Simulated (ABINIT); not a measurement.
The system is NbB2.

```xyz
3
Lattice="3.0860 0.0000 0.0000 -1.5430 2.6726 0.0000 0.0000 0.0000 3.3060" Properties=species:S:1:pos:R:3 pbc="T T T"
Nb    0.0000    0.0000    0.0000
B     1.5430    0.8909    1.6530
B     0.0000    1.7817    1.6530
```

| Quantity | Value |
| --- | --- |
| Program | ABINIT 10.8.3 (patched build) |
| Task | single point |
| Functional | PBE |
| Potentials or basis | JTH PAW PBE v2.0 |
| Cutoff | 435 eV |
| k mesh | 10 × 10 × 8 |
| Occupations | fermi-dirac, width 0.05 eV |
| Spin | no spin polarisation |

On this cell: pressure 5.8 GPa; largest force under 0.003 eV/Å; band gap on the k mesh none (metal or under the smearing width).

The same run follows on a disturbed copy (atoms moved at random, drawn with an rms of 0.05 Å):

```
CELL_PARAMETERS angstrom
3.08600 0.00000 0.00000
-1.54300 2.67255 0.00000
0.00000 0.00000 3.30600
ATOMIC_POSITIONS crystal
Nb 0.99811 0.99417 0.01043
B 0.66036 0.33009 0.49481
B 0.34040 0.65553 0.51806
```

**Question.** What does the disturbed cell give?

**Answer.** The energy (extrapolated to zero smearing) moves by +13.8 meV/atom; pressure 6.4 GPa; largest force 0.940 eV/Å; band gap on the k mesh none (metal or under the smearing width).

Forces on the atoms (eV/Å):
```
Nb   0.104 -0.040 -0.207
B    0.687 -0.302  0.566
B   -0.791  0.341 -0.359
```

Stress tensor (GPa, compression positive):
```
 6.83 -0.18  0.09
-0.18  6.55 -0.03
 0.09 -0.03  5.73
```

Caveats: the atomic spheres overlap.

Run times: of two timed runs behind this (PBE single point; inputs of 3 atoms), the shorter took 16 s of wall time and the longer 75 s, on one thread of Arm Neoverse V2. Launch command: `abinit run.abi > log 2>&1`. The hosts were shared, so the times are rough.
